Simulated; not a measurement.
**Fe: equation of state**

An exercise on one series of results from a longer session: the logs are not shown, and one member is left open.

Method: DFT PBEsol, scalar-relativistic.

19 further runs of the same task are left out: 19 that didn't finish.

### The system as given

It takes space group P-1 (No. 2, triclinic). The conventional cell has a = 2.415 Å, b = 2.647 Å, c = 4.273 Å, α = 89.96°, β = 89.90°, γ = 63.01°. Fe (site symmetry 1) has 12 Fe at 2.42 to 2.69 Å as nearest neighbours.

As a file:

```
Fe
1.0
     2.41537    0.00000    0.00000
     1.20126    2.35867    0.00000
     0.00726   -0.00016    4.27309
Fe
2
Direct
  0.86300 0.77052 0.75000
  0.13700 0.22948 0.25000
```

Structure from a Materials Project entry, not relaxed further.

Atoms are numbered in the order of the input: Fe1, Fe2.

Set-up of the first run:

input.yaml reads:

```yaml
crystal:
  lattice:
    - [2.3660663217, 0.0, 0.0]
    - [1.1767337509, 2.3105242992, 0.0]
    - [0.007109542, -0.0001576676, 4.1858564258]
  atoms:
    - { symbol: Fe, position: [0.86300463, 0.77051534, 0.7500009], spin: 3.0 }
    - { symbol: Fe, position: [0.13699537, 0.22948466, 0.2499991], spin: 3.0 }
magnetization:
  spin_polarized: true
kpoints:
  mp_grid: { grid: [19, 17, 10] }
scf:
  occupations: { method: fermi_dirac, width: 0.05 }
hamiltonian:
  xc: pbesol
  pseudopotentials: { kind: paw }
output:
  forces: true
  stress: true
  eigenvalues: true
  efg: { contact_densities: true }
```

On the command line:

```sh
$ dft run input.yaml --threads 1 --pin off --max-ram 3072MiB --backend cpu --events-out ev --progress --plain --runs-dir out
```

Among the steps run: Volume × 0.94, PAW; Volume × 0.96, PAW; Volume × 0.98, PAW; Volume × 0.99, PAW; Volume × 1.01, PAW; Volume × 1.02, PAW; Volume × 1.04, PAW; Volume × 1.06, PAW.

One table of the session follows, with a row left open; its other results are not shown here.

```
method  volume (Å³/atom)  F above the lowest (meV/atom)  pressure (GPa)  largest force (eV/Å)  moment Fe1 (μB)
   PAW            11.442                            0.0           -3.42                 0.082             2.35
   PAW            11.685                            7.5           -6.42                 0.077             2.41
   PAW            11.929                           19.2           -8.89                 0.076             2.48
   PAW            12.050                           26.4          -10.00                 0.076             2.51
   PAW            12.172                           34.4          -11.07                 0.077             2.54
   PAW            12.294                           43.2          -12.12                 0.078             2.57
   PAW            12.415                           52.9          -13.18                 0.078             2.60
   PAW            12.659                              ?               ?                     ?                ?
   PAW            12.902                           99.5          -17.48                 0.069             2.66
```

**Question.** Estimate the row for PAW, 12.659.

The run gave: F above the lowest (meV/atom): 74.5; pressure (GPa): -15.37; largest force (eV/Å): 0.075; moment Fe1 (μB): 2.63. In the column «F above the lowest (meV/atom)» it lies between PAW, 12.415 (52.9) and PAW, 12.902 (99.5).

Limits of these values: Other magnetic orders may lie lower; this is the state that the run reached.

Timing: 9 timed runs behind this (inputs of 2 atoms) took 2.4 to 3.5 min of wall time each (median 2.6 min), on one thread of Arm Neoverse V1. The hosts were shared, and the program was a development build.
